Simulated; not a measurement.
**BPO4: properties at the relaxed cell**

An exercise on one series of results from a longer session: the logs are not shown, and one member is left open.

Method: DFT r2SCAN, scalar-relativistic, plane waves, PAW.

### The system as given

Symmetry: I-4, No. 82, tetragonal system. The conventional cell has a = 4.352 Å, b = 4.352 Å, c = 6.660 Å, α = 90.00°, β = 90.00°, γ = 90.00°. Around B (site symmetry -4) lie 4 O at 1.46 Å. P (site symmetry -4) has 4 O at 1.53 Å in its first shell of neighbours. O (site symmetry 1) has 1 B at 1.46 Å and 1 P at 1.53 Å in its first shell of neighbours.

Coordinates:

```
B P O
1.0
    -2.17601    2.17601    3.33021
     2.17601   -2.17601    3.33021
     2.17601    2.17601   -3.33021
B P O
1 1 4
Cartesian
  0.0000 2.1760 1.6651
  0.0000 0.0000 0.0000
  0.6031 1.1253 0.8454
  -1.0507 1.5729 2.4848
  1.5729 1.0507 4.1756
  3.2267 0.6031 -0.8454
```

It is the result of an earlier relaxation at this level (volume 10.51 Å³/atom; gap on the mesh: 8.26 eV).

The first run:

Input file input.yaml:

```yaml
crystal:
  lattice:
    - [-2.1540237202, 2.1540237202, 3.2965713959]
    - [2.1540237202, -2.1540237202, 3.2965713959]
    - [2.1540237202, 2.1540237202, -3.2965713959]
  atoms:
    - { symbol: B, position: [0.75, 0.25, 0.5] }
    - { symbol: P, position: [0.0, 0.0, 0.0] }
    - { symbol: O, position: [0.3855022121, 0.2655158489, 0.3971545667] }
    - { symbol: O, position: [0.7344841511, 0.1316387177, 0.1199863632] }
    - { symbol: O, position: [0.8683612823, 0.9883476454, 0.6028454333] }
    - { symbol: O, position: [0.0116523546, 0.6144977879, 0.8800136368] }
basis:
  ecutwfc: 500
kpoints:
  mp_grid: { grid: [8, 8, 8] }
hamiltonian:
  xc: r2scan
scf:
  occupations: { method: gaussian, width: 0.02 }
output:
  forces: true
  stress: true
  eigenvalues: true
relax:
  adjacent_minimum: "off"
  f_tol: 0.01
  max_steps: 30
  cell: { stress_tol: 0.1, fix: [volume] }
```

Launch:

```console
> dft run input.yaml --threads 1 --pin off --max-ram 2560MiB --backend cpu --events-out ev --progress --plain --runs-dir out
```

Steps of the session up to this table: The cell scaled to 0.97 of its volume; The cell scaled to 1.03 of its volume; The cell scaled to 0.94 of its volume; Point at V/V0 = 1.06; The cell scaled to 0.91 of its volume; Point at V/V0 = 1.10; The cell scaled to 0.88 of its volume.

One table of the session follows, with a row left open; its other results are not shown here.

It belongs to the step «Fit of the equation of state». 

```
volume (Å³/atom)  energy above the lowest point (meV/atom)  pressure (GPa)  gap on the mesh (eV)
           9.251                                      33.6            9.40                  8.78
           9.566                                      17.9            6.52                  8.64
           9.882                                         ?               ?                     ?
          10.197                                       1.8            1.88                  8.39
          10.512                                       0.0            0.01                  8.26
          10.828                                       1.7           -1.70                  8.14
          11.143                                       6.6           -3.20                  8.02
          11.564                                      17.3           -4.96                  7.81
```

Q: Estimate the row for volume (Å³/atom) = 9.882 from the others.

Worked estimate for «energy above the lowest point (meV/atom)». A straight line through the neighbours (9.566, 17.9) and (10.197, 1.8) gives 17.9 + (1.8 − 17.9) × (9.882 − 9.566) / (10.197 − 9.566) = 9.8; a parabola fitted to 4 rows on both sides gives 7.5.

The run gave: energy above the lowest point (meV/atom): 7.6; pressure (GPa): 4.04; gap on the mesh (eV): 8.51. In «energy above the lowest point (meV/atom)» the line misses by +2.2 and the parabola by -0.1.
